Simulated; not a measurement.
## A series in volume per atom on TlF

Results calculated with an electronic-structure code, not measured. Periodic Kohn-Sham DFT of a crystal at fixed atoms; pressure and stress are positive in compression; the energy is the free energy less that of spherical unpolarised free atoms; site moments are those in the method's own spheres, positive along +z.

Cell of the first row (space group I4/mmm, No. 139):
```
TlF
1.0
     -1.8473     1.8473     2.9956
      1.8473    -1.8473     2.9956
      1.8473     1.8473    -2.9956
Tl F
1 1
Direct
  0.00000 0.00000 0.00000
  0.50000 0.50000 0.00000
```

Settings of every row: method all-electron LAPW; functional PBE; relativity scalar; k mesh 10x10x10; filling fermi-dirac; smearing width 0.02 eV; basis error target 0.25 meV/atom; nucleus gaussian.

Atom start moment: 0 on all atoms.

Limits: no spin-orbit coupling on heavy atoms.

| row | volume per atom (Å³) | energy less free atoms (eV/atom) | pressure (GPa) |
| --- | --- | --- | --- |
| 1 | 20.446 | -3.6419 | 6.572 |
| 2 | 21.305 | ? | ? |
| 3 | 21.739 | -3.6815 | 3.412 |
| 4 | 22.174 | -3.6896 | 2.565 |
| 5 | 23.044 | -3.6995 | 1.127 |

Question: what energy less free atoms and pressure should row 2 give?

Worked fit of energy less free atoms. Take u = (V_r/V)^(2/3) − 1 with V_r = 21.956 Å³ an atom, which is twice the finite (Eulerian) strain; such expansions in the strain, on which the Birch-Murnaghan equation of state is built, carry the rest volume and the bulk modulus. The shown rows have u = 0.04865, 0.00664, -0.00657, -0.03173. Least squares give energy less free atoms = −3.68583 + 0.617 × u + 5.876 × u² eV/atom; a straight line predicts inner rows, each left out in turn, worse (root mean square 0.006 against 6e-05 eV/atom). All shown rows lie on it to the printed digit. The withheld row has u = 0.02027, so the fit gives −3.68583 + 0.617 × (0.02027) + 5.876 × (0.02027)² = -3.6709 eV/atom.

The calculation gave -3.671 eV/atom. The fit lies 0.0001 eV/atom (0.17 % of the column's range) above it, one unit of the last digit.

Worked fit of pressure. Take u = (V_r/V)^(2/3) − 1 with V_r = 21.956 Å³ an atom, which is twice the finite (Eulerian) strain; such expansions in the strain, on which the Birch-Murnaghan equation of state is built, carry the rest volume and the bulk modulus. The shown rows have u = 0.04865, 0.00664, -0.00657, -0.03173. Least squares give pressure = 2.9776 + 64.453 × u + 193.73 × u² GPa; a straight line predicts inner rows, each left out in turn, worse (root mean square 0.2 against 0.0048 GPa). The rows lie off it by 0.000, -0.002, 0.002, -0.001. The withheld row has u = 0.02027, so the fit gives 2.9776 + 64.453 × (0.02027) + 193.73 × (0.02027)² = 4.364 GPa.

The calculation gave 4.359 GPa. The fit lies 0.005 GPa (0.092 % of the column's range) above it; its largest miss of a shown row is 0.002 GPa.

Time and hardware: 5 timed runs behind this (inputs of 2 atoms) needed 19 to 27 s of wall time each (median 21 s), on one thread of Intel Xeon 6975P-C (Granite Rapids). Launch command: `dft run input.yaml --threads 1 --pin off --max-ram 2048MiB --backend cpu --events-out ev --progress --plain --runs-dir out`. The hosts were shared, so the times are rough. The program was a development build.
